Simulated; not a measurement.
# FeGe: the effect of functional

The system is FeGe.

```
CELL_PARAMETERS angstrom
4.99760 0.00000 0.00000
-2.49880 4.32805 0.00000
0.00000 0.00000 4.11576
ATOMIC_POSITIONS crystal
Ge 0.66667 0.33333 0.50000
Ge 0.33333 0.66667 0.50000
Ge 0.00000 0.00000 0.00000
Fe 0.00000 0.50000 0.00000
Fe 0.50000 0.50000 0.00000
Fe 0.50000 0.00000 0.00000
```

The cell is a database's computed one.

Alike in all runs:

- Program: an electronic-structure code
- Task: band structure
- Potentials or basis: all-electron LAPW, scalar-relativistic
- Cutoff: 280 eV
- Basis error allowed: 0.002 eV/atom
- k mesh: 6 × 6 × 7
- Occupations: fermi-dirac, width 0.05 eV
- Spin: collinear spin, ferromagnetic start
- Starting moments: [0.0, 0.0, 0.0, 3.0, 3.0, 3.0] μB

Problem. One run gave: pressure -14.7 GPa; moment 4.06 μB. Which functional did it use?
A. r2SCAN
B. PBEsol
C. LDA

Solution. C.

```csv
functional,pressure (GPa),moment (μB)
PBEsol,-10.2,4.27
LDA,-14.7,4.06
r2SCAN,-0.8,6.63
```

Not every run made on this cell is shown here.

Wall times with 6 atoms in the input: LDA band structure, 2 min; PBEsol band structure, 2.1 min; r2SCAN band structure, 2.7 min. They ran on 4 threads of Intel Xeon at 2.5 GHz (Skylake/Cascade Lake). Each time covers all that its run computed. The hosts were shared, so the times are rough. The program was a development build.
